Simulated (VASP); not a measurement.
Set up this calculation in VASP 6.6.1, as the native input.

```
Task                   : single point
Functional             : PBE
Potentials or basis    : VASP PAW PBE potentials, release 64 (Zr_sv, O)
Cutoff                 : 520 eV
k mesh                 : 6 × 4 × 4
Occupations            : gaussian, width 0.02 eV
Spin                   : no spin polarisation
Dipole correction      : no
Further INCAR settings : ALGO = Fast; EDIFF = 1e-06; NBANDS = 60
```

The structure of ZrO2 lies in POSCAR:

```
ZrO2
1.0
    5.1886718062      0.0000000000     -0.0105866923
    0.0000000000      5.2428527451      0.0000000000
   -0.8905343266      0.0000000000      5.3028953847
Zr O
4 8
Direct
    0.7242178336      0.9562561528      0.7899231560
    0.7242178336      0.5437438472      0.2899231560
    0.2757821664      0.4562561528      0.7100768440
    0.2757821664      0.0437438472      0.2100768440
    0.0652352787      0.1732957600      0.8497011145
    0.0652352787      0.3267042400      0.3497011145
    0.5490128716      0.2568280670      0.0246287524
    0.4509871284      0.7568280670      0.4753712476
    0.5490128716      0.2431719330      0.5246287524
    0.4509871284      0.7431719330      0.9753712476
    0.9347647213      0.6732957600      0.6502988855
    0.9347647213      0.8267042400      0.1502988855
```

The cell is a database's computed one.

The input as run:

INCAR

```
SYSTEM = ZrO2
ALGO     = Fast           ! electronic algorithm
EDIFF    = 1E-6           ! SCF threshold, eV
ENCUT    = 520            ! plane-wave cutoff, eV
GGA      = PE             ! functional
ISIF     = 2              ! what is computed and relaxed
ISMEAR   = 0              ! smearing method
LASPH    = .TRUE.         ! aspherical terms in the spheres
LCHARG   = .TRUE.         ! write CHGCAR
LELF     = .TRUE.         ! ELF
LREAL    = .FALSE.        ! projectors in reciprocal space
LVHAR    = .TRUE.       
LWAVE    = .FALSE.        ! write WAVECAR
NBANDS   = 60             ! bands
NELM     = 100            ! most SCF steps
PREC     = Accurate       ! precision mode
SIGMA    = 0.02           ! smearing width, eV
```

KPOINTS

```
k-points
0
G
  6 4 4
  0 0 0
```

Potentials or basis: VASP PAW PBE potentials, release 64 (Zr_sv, O).

The run is started by

```sh
$ cat potpaw_PBE.64/Zr_sv/POTCAR potpaw_PBE.64/O/POTCAR > POTCAR
$ mpirun -np 1 vasp_std > vasp.out
```

Results of the run:

```json
{
  "Pressure": "0.3 GPa",
  "Largest force": "0.017 eV/Å",
  "Band gap on the k mesh": "3.64 eV, indirect (least direct gap 3.71 eV)"
}
```

Run time: 13 min on 1 thread of Intel(R) Xeon(R) Platinum 8259CL CPU @ 2.50GHz (Skylake/Cascade Lake), on a shared host, peak memory 0.41 GiB.
